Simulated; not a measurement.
# TiPd$_{3}$: what symmetry allows forces and stress to be

```yaml
crystal:
  lattice:
    - [3.73309, -0.03820, -0.03820]
    - [-0.03820, 3.73309, -0.03820]
    - [-0.03820, -0.03820, 3.73309]
  atoms:
    - { symbol: Ti, position: [0.99299, 0.99299, 0.99299] }
    - { symbol: Pd, position: [0.00325, 0.50466, 0.49909] }
    - { symbol: Pd, position: [0.49909, 0.00325, 0.50466] }
    - { symbol: Pd, position: [0.50466, 0.49909, 0.00325] }
```

The calculation used DFT PBE, scalar-relativistic, plane waves, PAW.

Settings: cutoff 420 eV, Γ-centred mesh 12×12×12 on the computed 4-atom cell, Gaussian smearing of 0.10 eV; no spin polarisation.

This distorted cell has space group R3, with 3 operations.

Task: Without a calculation: in which directions can each atom feel a force?

Result: A force must be left unchanged by every operation that keeps its atom in place, so it lies in the space that those operations leave fixed. Atoms that the group maps onto each other feel forces of one size.
```tsv
atom	site symmetry	operations at the site	equivalent to atom	allowed force (Cartesian)
Ti1	3.	3	1	along (0.58, 0.58, 0.58)
Pd2	1	1	2	any direction
Pd3	1	1	2	any direction
Pd4	1	1	2	any direction
```

That leaves 4 independent force components of 12, tied by 1 condition that the forces sum to zero, so 3 remain. A relaxation in this cell that keeps the symmetry moves the atoms in these directions alone.

Task: And the stress tensor?

Result: It must be invariant under the point group, which leaves 2 independent components: xx = yy, xx = zz, yy = zz, yz = xz, yz = xy, xz = xy.

Task: Do the computed values obey this?

Result: Yes. Forces (eV/Å):
```
Ti1  0.292  0.292  0.292
Pd2 -0.097 -0.252  0.056
Pd3  0.056 -0.097 -0.252
Pd4 -0.252  0.056 -0.097
```

Stress (GPa, compression positive, xx yy zz yz xz xy): 39.97 39.97 39.97 4.03 4.03 4.03. The program imposes the same operations on density, forces and stress, so this confirms the analysis and is no independent test of the calculation.

Run time: the PBE single point behind this (4 atoms in its input) took 27 s of wall time on one thread (processor not recorded). Command: `dft run input.yaml --threads 1 --pin off --max-ram 1331MiB --backend cpu --events-out ev --progress --plain --runs-dir out`. The program was a development build.
